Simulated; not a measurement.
NaSbTe₂: what symmetry allows forces and stress to be

```
Na Sb Te
1.0
     4.45205    0.00000    0.00000
     0.00000    4.45205    0.00000
     0.00000    0.00000    6.19416
Na Sb Te
1 1 2
Direct
  0.00000 0.00000 0.00000
  0.50000 0.55054 0.50000
  0.00000 0.00000 0.50000
  0.50000 0.50000 0.00000
```

Theory: DFT PBE, scalar-relativistic, plane waves, PAW.

Cutoff 420 eV; k points 8×8×6 on the computed 4-atom cell (Γ-centred); Gaussian smearing, width 0.10 eV; no spin polarisation.

This distorted cell has space group Pmm2, with 4 operations.

Problem. Without a calculation: in which directions can each atom feel a force?

Solution. A force must be left unchanged by every operation that keeps its atom in place, so it lies in the space that those operations leave fixed. Atoms that the group maps onto each other feel forces of one size.
```csv
atom,site symmetry,operations at the site,equivalent to atom,allowed force (Cartesian)
Na1,mm2,4,1,"along (0.00, 1.00, 0.00)"
Sb2,mm2,4,2,"along (0.00, 1.00, 0.00)"
Te3,mm2,4,3,"along (0.00, 1.00, 0.00)"
Te4,mm2,4,4,"along (0.00, 1.00, 0.00)"
```

That leaves 4 independent force components of 12, tied by 1 condition that the forces sum to zero, so 3 remain. A relaxation in this cell that keeps the symmetry moves the atoms in these directions alone.

Problem. And the stress tensor?

Solution. It must be invariant under the point group, which leaves 3 independent components: yz, xz, xy vanish.

Problem. Do the computed values obey this?

Solution. Yes. Forces (eV/Å):
```
Na1  0.000  0.018  0.000
Sb2  0.000  0.120  0.000
Te3  0.000 -0.024  0.000
Te4  0.000 -0.114  0.000
```

Stress (GPa, compression positive, xx yy zz yz xz xy): 0.56 0.88 0.04 0.00 0.00 0.00. The program imposes the same operations on density, forces and stress, so this confirms the analysis and is no independent test of the calculation.

The PBE single point behind this (4 atoms in its input) needed 46 s on one thread (processor not recorded). The program was a development build.
